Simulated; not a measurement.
Si₃Mo₅: a ladder of calculations

Cell of run 1: a COD entry, atoms as given.

Space group I4/mcm (No. 140); a = 9.6200, c = 4.9000 Å.

```csv
site,Wyckoff,site symmetry,x,y,z
Si1,4a,422,0.0000,0.0000,0.2500
Si3,8h,m.2m,0.6700,0.1700,0.5000
Mo7,4b,-42m,0.5000,0.0000,0.7500
Mo9,16k,m..,0.0740,0.2230,0.0000
```

One atom of each set is listed; the run and its k-mesh use a cell of 16 atoms with edges of 7.23, 7.23, 7.23 Å.

Relaxed positions (PBE, cell held):

Si1 (0.0000, 0.0000, 0.2500)
Si3 (0.6674, 0.1674, 0.5000)
Mo7 (0.5000, 0.0000, 0.7500)
Mo9 (0.0767, 0.2240, 0.0000)

All runs are DFT with the program (plane waves and PAW, scalar-relativistic unless spin–orbit coupling is named, Γ-centred meshes, Fermi–Dirac smearing where given) in this cell.

Run 1: PBE, atoms as given; 420 eV, 8×8×8 k-points, smearing 0.02 eV.
Run 2: PBE, atoms relaxed; 420 eV, 8×8×8 k-points, smearing 0.05 eV.
Run 3: r2SCAN, at the relaxed atoms; 500 eV, 8×8×8 k-points, smearing 0.05 eV.
Run 4: PBE with spin–orbit coupling, at the relaxed atoms; 420 eV, 8×8×8 k-points, smearing 0.05 eV.
Run 5: LDA, at the relaxed atoms; 420 eV, 8×8×8 k-points, smearing 0.05 eV.
Run 6: PBEsol, at the relaxed atoms; 420 eV, 8×8×8 k-points, smearing 0.05 eV.

| run | Si3 V_zz (η) | Mo7 V_zz (η) | Mo9 V_zz (η) |
| --- | --- | --- | --- |
| 1 | 4.27 (0.22) | 1.91 (0.00) | 4.62 (0.72) |
| 2 | ? | ? | ? |
| 3 | 3.94 (0.37) | 2.25 (0.00) | 4.81 (0.68) |
| 4 | 4.03 (0.35) | 1.55 (0.00) | 4.62 (0.77) |
| 5 | 4.12 (0.34) | 1.19 (0.00) | 4.66 (0.81) |
| 6 | 4.04 (0.35) | 1.48 (0.00) | 4.58 (0.80) |

V_zz in 10²¹ V/m²; 3 of the 4 sets of like atoms are followed.

(1) Estimate the row of run 2.

Results:

(1) Si3: 4.03 (0.34); Mo7: 1.67 (0.00); Mo9: 4.63 (0.76). It lies nearest to run 4, from whose tensors on these sites it differs by 0.12 at most (largest principal value of the difference, on Mo7). Taken one at a time, the functional (between the two that differ most) moves the tensors on these sites by up to 1.07 (largest principal value of the change, on Mo7), the positions of the atoms (as given or relaxed) by 0.34 (Si3), spin–orbit coupling by 0.12 (Mo7).

In runs 1, 2, 3, 4, 5, 6 there is no gap above 0.1 eV, so the gradients can move by 10 % or more with the k-mesh. In run 1 the atoms aren't at the calculated equilibrium (largest force 0.36 eV/Å). The cell isn't the equilibrium one in run 5 (calculated pressure -7 GPa), and the entry's cell may itself be off.

Cost: 6 timed runs behind this (inputs of 16 atoms) took 19 s to 3.2 min of wall time each (median 30 s), on 4 threads of Intel Xeon Platinum 8375C (Ice Lake). Launch command: `dft run input.yaml --threads 4 --pin off --max-ram 8192MiB --backend cpu --events-out ev --progress --plain --runs-dir out`. The hosts were shared, so the times are rough. The program was a development build.
